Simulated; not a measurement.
## One structure type (Fm-3m), one member withheld

Theory: DFT, PBEsol, all-electron LAPW, scalar-relativistic.

All cells have space group Fm-3m and are held fixed (conventional cell and sites). Prototypes and MP cells are computed structures that needn't be known or stable phases of these compounds. Gaps are the smallest over the k mesh and a high-symmetry path; Bader charges come from PAW runs of the same cells. Open d or f shells run without spin or U come out metallic where the real compound may not be. Semilocal functionals give too small gaps and can close them; gaps under 0.4 eV may also close off the mesh.

Spin–orbit coupling is left out, though it moves levels of the heavy atoms by tenths of an eV or more.

Semilocal functionals without a Hubbard term describe localised f shells poorly; where the shell is localised, the real material differs.

LuSb: a = 6.08 Å, b = 6.08 Å, c = 6.08 Å; Lu 4a (0.000 0.000 0.000), Sb 4b (0.500 0.000 0.000); 12×12×12 mesh, smearing 0.03 eV, MP-relaxed cell mp-516
YbSb: a = 6.38 Å, b = 6.38 Å, c = 6.38 Å; Yb 4a (0.000 0.000 0.000), Sb 4b (0.500 0.000 0.000); 10×10×10 mesh, smearing 0.03 eV, MP-relaxed cell mp-1916
LaSb: a = 6.49 Å, b = 6.49 Å, c = 6.49 Å; La 4a (0.000 0.000 0.000), Sb 4b (0.500 0.000 0.000); 10×10×10 mesh, smearing 0.05 eV, COD 1537613, reported

```
compound  P (GPa)  gap (eV)   Bader charges (e)
    LuSb     -2.5      none  Lu +1.55, Sb -1.55
    YbSb     -4.8      none  Yb +1.38, Sb -1.38
```

**Question.** Predict the row of LaSb (no spin polarisation).

**Answer.** P (GPa): -0.9, gap (eV): none, Bader charges (e): La +1.45, Sb -1.45.

Run times: 6 timed runs behind this (inputs of 2 atoms) took 12 to 37 s of wall time each (median 15 s), on one thread of Arm Neoverse V2 (where recorded). Some hosts were shared, so the times are rough. The program was a development build.
